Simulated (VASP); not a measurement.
## SiGe: single point with PBEsol

SiGe:

```
Si Ge
1.0
     3.95244    0.00000    0.00000
    -1.97622    3.42291    0.00000
     0.00000    0.00000    6.91711
Si Ge
2 2
Direct
  0.66667 0.33333 0.87097
  0.33333 0.66667 0.38218
  0.66667 0.33333 0.49641
  0.33333 0.66667 0.00044
```

The cell comes from a database or a generator and needn't be the stable form of this composition.

The cell isn't the ideal one: strained and moved within a subgroup.

* Program: VASP 6.6.1
* Task: single point
* Functional: PBEsol
* Potentials or basis: VASP PAW PBE potentials, release 64 (Si, Ge_d)
* Cutoff: 520 eV
* k mesh: 12 × 12 × 6
* Occupations: gaussian, width 0.05 eV
* Spin: no spin polarisation
* Dipole correction: no
* Further INCAR settings: ALGO = Normal; EDIFF = 1e-06; NBANDS = 26

| Property | Result |
| --- | --- |
| Pressure | -5.7 GPa |
| Largest force | 0.860 eV/Å |
| Band gap on the k mesh | 0.23 eV, direct |

Forces in eV/Å, atoms in the order of the input:
```
Si   0.000  0.000 -0.036
Si   0.000  0.000 -0.860
Ge   0.000  0.000  0.679
Ge   0.000  0.000  0.216
```

Stress tensor (GPa, compression positive):
```
 -2.87   0.00   0.00
  0.00  -2.87   0.00
  0.00   0.00 -11.50
```

Levels at points of the mesh, in eV from the valence-band top:
```
           k point  band 15  band 16  band 17  band 18  band 19  band 20  band 21  band 22
(0.00, 0.00, 0.00)    -1.19    -0.17     0.00     0.00     0.23     0.63     2.33     2.42
(0.50, 0.00, 0.00)    -4.11    -2.72    -2.47    -1.48     0.70     1.56     3.25     3.30
(0.00, 0.00, 0.50)    -0.88    -0.88    -0.50    -0.50     1.07     1.47     3.12     3.12
(0.50, 0.00, 0.50)    -2.46    -2.38    -2.35    -2.00     0.50     0.58     1.66     1.94
```

Run time: 2.2 min on 1 thread of Intel(R) Xeon(R) 6975P-C (Granite Rapids) (shared host), peak memory 0.33 GiB.

Caveat: the PAW data sets were made with another functional, which shifts forces and pressure a little. A k mesh can miss the band edges.
